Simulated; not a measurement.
**RbGe: magnetic order and moments**

The task here is to estimate one member of a computed series from the others.

Program: an electronic-structure code. Level of theory: DFT PBE, scalar-relativistic, plane waves, PAW. These are calculated values, not measurements.

## Starting point

Symmetry: Fm-3m, No. 225, cubic system. Conventional cell: a = 7.186 Å, b = 7.186 Å, c = 7.186 Å, α = 90.00°, β = 90.00°, γ = 90.00°. Rb (site symmetry m-3m) is surrounded by 6 Ge at 3.59 Å. Ge (site symmetry m-3m) has 6 Rb at 3.59 Å as nearest neighbours.

Coordinates:

```
Rb Ge
1.0
     0.00000    3.59307    3.59307
     3.59307    0.00000    3.59307
     3.59307    3.59307    0.00000
Rb Ge
1 1
Direct
  0.00000 0.00000 0.00000
  0.50000 0.50000 0.50000
```

The structure comes from the Materials Project (structure only); it is used as listed.

The first run:

File input.yaml:

```yaml
crystal:
  lattice:
    - [0.0, 3.593072, 3.593072]
    - [3.593072, 0.0, 3.593072]
    - [3.593072, 3.593072, 0.0]
  atoms:
    - { symbol: Rb, position: [0.0, 0.0, 0.0] }
    - { symbol: Ge, position: [0.5, 0.5, 0.5], spin: 1.0 }
basis:
  ecutwfc: 420
kpoints:
  mp_grid: { grid: [4, 4, 4] }
hamiltonian:
  xc: pbe
scf:
  occupations: { method: gaussian, width: 0.1 }
output:
  forces: true
  stress: true
  eigenvalues: true
  populations: true
magnetization:
  spin_polarized: true
```

The run is started by

```bash
dft run input.yaml --threads 1 --pin off --max-ram 2560MiB --backend cpu --events-out ev --progress --plain --runs-dir out
```

Among the steps run: Quick check of gap, pressure and forces; Base run on a denser mesh; Start: no spin polarisation; Start: ferromagnetic; Magnetic start: large parallel starting moments; Start: antiferromagnetic, doubled cell, propagation vector (0, 0, 1/2); Start: antiferromagnetic, doubled cell, propagation vector (0, 1/2, 1/2); Magnetic start: small parallel starting moments.

One table of the session follows, with a row left open; its other results are not shown here.

It belongs to the step «Which state is lowest». 

| start | energy above the lowest (meV/atom) | pressure (GPa) |
| --- | --- | --- |
| antiferromagnetic, doubled cell, propagation vector (0, 1/2, 1/2) | 0.00 | 0.9 |
| antiferromagnetic, doubled cell, propagation vector (0, 0, 1/2) | ? | ? |
| ferromagnetic | 125 | 0.9 |
| large parallel starting moments | 125 | 0.9 |
| small parallel starting moments | 125 | 0.9 |
| no spin | 160 | 0.0 |

Estimate the missing values for antiferromagnetic, doubled cell, propagation vector (0, 0, 1/2).

The run gave: energy above the lowest (meV/atom): 14.5; pressure (GPa): 0.8. In the column «energy above the lowest (meV/atom)» it lies between antiferromagnetic, doubled cell, propagation vector (0, 1/2, 1/2) (0.00) and ferromagnetic (125).

Caveats from the session: Only these starts were tried, so a lower state is not ruled out.

Time and hardware: 8 of the runs behind this (PBE single point; inputs of 2 to 4 atoms) took 7.6 s to 2.2 min of wall time each (median 79 s), on one thread of Arm Neoverse N1. The hosts were shared, and the program was a development build.
